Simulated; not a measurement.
Equation of state of Ti2CS

A database entry relaxed whole under r2SCAN (P6_3/mmc):

```
CELL_PARAMETERS angstrom
3.20419 0.00000 0.00000
-1.60210 2.77491 0.00000
0.00000 0.00000 11.22108
ATOMIC_POSITIONS crystal
Ti 0.33333 0.66667 0.09903
Ti 0.66667 0.33333 0.59903
Ti 0.33333 0.66667 0.40097
Ti 0.66667 0.33333 0.90097
C 0.00000 0.00000 0.00000
C 0.00000 0.00000 0.50000
S 0.66667 0.33333 0.25000
S 0.33333 0.66667 0.75000
```

The cell was scaled uniformly, its shape held, and the atoms relaxed at each volume with plane-wave PAW DFT (r2SCAN, 500 eV, 12×12×3 Γ-centred mesh, fermi-dirac occupations of width 0.100 eV; no spin, no spin-orbit coupling). One row is withheld.

| volume (Å³/atom) | energy over the lowest (meV/atom) | pressure (GPa) |
| --- | --- | --- |
| 11.723 | 28.9 | 13.26 |
| 11.972 | ? | ? |
| 12.222 | 2.9 | 3.97 |
| 12.471 | 0.0 | 0.02 |
| 12.721 | 3.0 | -3.55 |
| 12.970 | 11.2 | -6.75 |
| 13.220 | 24.2 | -9.64 |

Q: Fit the pressures of the other rows to the third-order Birch-Murnaghan form.

A: With f = [(V₀/V)^(2/3) − 1]/2 and P = 3B₀f(1 + 2f)^(5/2)[1 + 3(B₀′ − 4)f/2], least squares gives V₀ = 12.47 Å³ an atom, B₀ = 188 GPa and B₀′ = 4.3; the rows miss the fit by less than 0.01 GPa. The slope of the energies differs from these pressures by 0.11 GPa, since they are taken to zero smearing while pressures follow the free energy.

Q: What does the withheld row hold?

A: The fit gives 8.37 GPa at 11.972 Å³; the run gave 8.37 GPa and 12.3 meV an atom.

Caveats: the shape of the cell was held, so B₀ is an upper bound where the axes differ in stiffness; 0 K, fixed nuclei; the symmetry was kept, and this need not be the phase that is stable at 0 K; one mesh for all volumes; pressure is positive in compression.

Time and hardware: 8 timed runs behind this (inputs of 8 atoms) took 16 to 23 s of wall time each (median 18 s), on 2 threads of AMD EPYC 9R45 (Zen 5). Launch command: `dft run input.yaml --threads 2 --pin off --max-ram 5632MiB --backend cpu --events-out ev --progress --plain --runs-dir out`. The hosts were shared with other jobs. The program was a development build.
